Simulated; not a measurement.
**LaAs under changes of volume**

One of the cells (29.090 Å³/atom); the others are scaled copies at fixed shape and fractional positions:

```
CELL_PARAMETERS angstrom
0.00000 3.07550 3.07550
3.07550 0.00000 3.07550
3.07550 3.07550 0.00000
ATOMIC_POSITIONS crystal
La 0.50000 0.50000 0.50000
As 0.00000 0.00000 0.00000
```

```yaml
Program: an electronic-structure code
Functional: PBE
Potentials_or_basis: built-in PAW
Cutoff: "420 eV (not typed: the program's choice for these potentials)"
k_mesh: 8 × 8 × 8
Occupations: fermi-dirac, width 0.05 eV
Spin: no spin polarisation
```

| volume (Å³/atom) | energy over the lowest point (meV/atom) | pressure (GPa) |
| --- | --- | --- |
| 27.345 | 44.51 | 6.4 |
| 27.927 | 24.57 | 4.6 |
| 28.508 | 10.86 | 2.9 |
| 29.090 | 2.85 | 1.5 |
| 29.672 | 0.00 | 0.1 |
| 30.254 | ? | ? |
| 30.836 | 7.92 | -2.2 |

Problem. What does the run at 30.254 Å³/atom give?

Solution. Energy over the lowest point 1.84 meV/atom; pressure -1.1 GPa.

Worked out: A Birch-Murnaghan fit of order 3 (a polynomial in V^(-2/3)) to the other rows has its minimum at 29.73 Å³/atom with B0 = V·E''(V) = 65 GPa and B' = 3.9. It gives 1.82 meV/atom at 30.254 Å³/atom, against the run's 1.84, and -dE/dV = -1.1 GPa, against -1.1.

Energies are extrapolated to zero smearing.

Cost: 7 timed runs behind this (PBE single point; inputs of 2 atoms) needed 1.3 to 2.1 s of wall time each (median 1.7 s), on one thread of Intel Xeon at 2.3 GHz. Launch command: `dft run input.yaml --threads 1 --pin off --max-ram 3584MiB --backend cpu --events-out ev --progress --plain --runs-dir out`. The hosts were shared, and the program was a development build.
